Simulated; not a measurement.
MgO₂ (Pa-3) from a database structure: a band-structure calculation (PBE). The geometry is the r2SCAN minimum.

```yaml
crystal:
  lattice:
    - [4.8339881445, 0.0, 0.0]
    - [0.0, 4.8339881445, 0.0]
    - [0.0, 0.0, 4.8339881445]
  atoms:
    - { symbol: Mg, position: [0.0, 0.5, 0.5] }
    - { symbol: Mg, position: [0.5, 0.5, 0.0] }
    - { symbol: Mg, position: [0.5, 0.0, 0.5] }
    - { symbol: Mg, position: [0.0, 0.0, 0.0] }
    - { symbol: O, position: [0.4111601957, 0.0888398043, 0.9111601957] }
    - { symbol: O, position: [0.0888398043, 0.9111601957, 0.4111601957] }
    - { symbol: O, position: [0.9111601957, 0.4111601957, 0.0888398043] }
    - { symbol: O, position: [0.5888398043, 0.5888398043, 0.5888398043] }
    - { symbol: O, position: [0.4111601957, 0.4111601957, 0.4111601957] }
    - { symbol: O, position: [0.0888398043, 0.5888398043, 0.9111601957] }
    - { symbol: O, position: [0.9111601957, 0.0888398043, 0.5888398043] }
    - { symbol: O, position: [0.5888398043, 0.9111601957, 0.0888398043] }
kpoints:
  mp_grid: { grid: [6, 6, 6] }
  band_path:
    path:
      - [[0.0, 0.0, 0.0], [-1.097876295154e-51, 0.5, -2.810913606151e-70], [0.5, 0.5, -1.411050603046e-35], [0.0, 0.0, 0.0], [0.5, 0.5, 0.5], [-1.097876295154e-51, 0.5, -2.810913606151e-70]]
      - [[0.5, 0.5, 0.5], [0.5, 0.5, -1.411050603046e-35], [0.5, -9.960357197973e-36, -1.411050603046e-35]]
    npoints: 10
hamiltonian:
  xc: pbe
scf:
  occupations: { method: fermi_dirac, width: 0.02 }
  n_extra_bands: 7
output:
  forces: true
  stress: true
  eigenvalues: true
  write_density: true
  write_potential: true
  elf: true
  volumetric_format: npy
```

In the abridged output below, numbers in square brackets stand for lines, or ends of lines, that were taken out.
```
Pseudopotential: Mg, paw, valence charge 10, recommended cutoff 420 eV (normal)
Pseudopotential: O, paw, valence charge 6, recommended cutoff 420 eV (normal)
Functional definition: PBE
Crystal: 12 atoms, lattice volume = 112.958 Å³
Basis set: ecut = 420 eV, 2205 PW (Γ)
Bands: 51, of which v1, the nominal top of the filled ones, is band 44 counted from 1 (43 counted from 0)
Symmetry: 24 space group operations
Space group: Pa-3 (ITA 205)
k-points: 24 of 216
SCF 1 converged in 6 iterations: F = -12235.013838 eV  dr2 = 1.13e-8
Free energy (F): -12235.013838 eV
[1]
--- Forces (eV/Å), atoms counted from 1 ---
  atom   1  Mg      0.00000      0.00000      0.00000
  atom   2  Mg      0.00000      0.00000      0.00000
  atom   3  Mg      0.00000      0.00000      0.00000
  atom   4  Mg      0.00000      0.00000      0.00000
  atom   5  O     -0.07202      0.07202    -0.07202
  atom   6  O       0.07202    -0.07202    -0.07202
  atom   7  O     -0.07202    -0.07202      0.07202
  atom   8  O       0.07202      0.07202      0.07202
  atom   9  O     -0.07202    -0.07202    -0.07202
  atom  10  O       0.07202      0.07202    -0.07202
  atom  11  O     -0.07202      0.07202      0.07202
  atom  12  O       0.07202    -0.07202      0.07202
--- Stress (GPa, compression-positive) ---
[2]
--- Band table (eV; the first three rows and the last of 24) ---
[3]
```

The rows of the band table are 0: (0, 0, 0) = Γ, 1: (0, 0, 1/6), 2: (0, 0, 1/3), 23: (-1/2, -1/2, -1/2) = R.

**Question.** Give the withheld lines. They hold the stress, the Fermi energy and the band table.

**Answer.**
```
[1]
Fermi energy:    9.073363 eV
[2]
        5.408992       0.000000       0.000000
        0.000000       5.408992       0.000000
        0.000000       0.000000       5.408992
  P = ⅓ Tr σ = 5.4090 GPa (54.090 kbar)
[3]
  k-point 0: bands = […, 5.1366, 6.5804, 6.5804, 6.5804, 7.0659, 7.0659, 11.7546, 11.7546, 11.7546, 11.7637, …]
  k-point 1: bands = […, 5.3859, 6.5568, 6.5706, 6.6554, 6.9763, 7.0579, 11.4946, 11.6399, 11.7132, 11.7388, …]
  k-point 2: bands = […, 5.8392, 6.4776, 6.4964, 6.6848, 6.8096, 7.0240, 11.1905, 11.3825, 11.6392, 11.6750, …]
  k-point 23: bands = […, 6.3398, 6.3398, 6.5149, 6.5149, 6.5149, 6.5149, 11.6889, 11.6889, 11.6889, 11.6889, …]
```
The trailing digits, and the zero of the energies, depend on the potentials and thresholds.

With PBE the valence top lies at Γ and the conduction bottom at Γ–R (0.50 of the way from Γ), 4.03 eV higher; the smallest vertical gap, at Γ–X (0.80 of the way from Γ), is 4.15 eV. Edges are sought over the mesh and the listed points. The mean pressure at these positions is +5.41 GPa, compression counted positive. The largest force is 0.12 eV/Å.

It took 2.3 s on 1 × NVIDIA H100 80GB HBM3 with 2 threads of AMD EPYC 7R13 Processor (Zen 3), on a shared host, load about 1.6 per core; peak host memory 1.3 GiB.

Calculated for a static, non-magnetic cell.
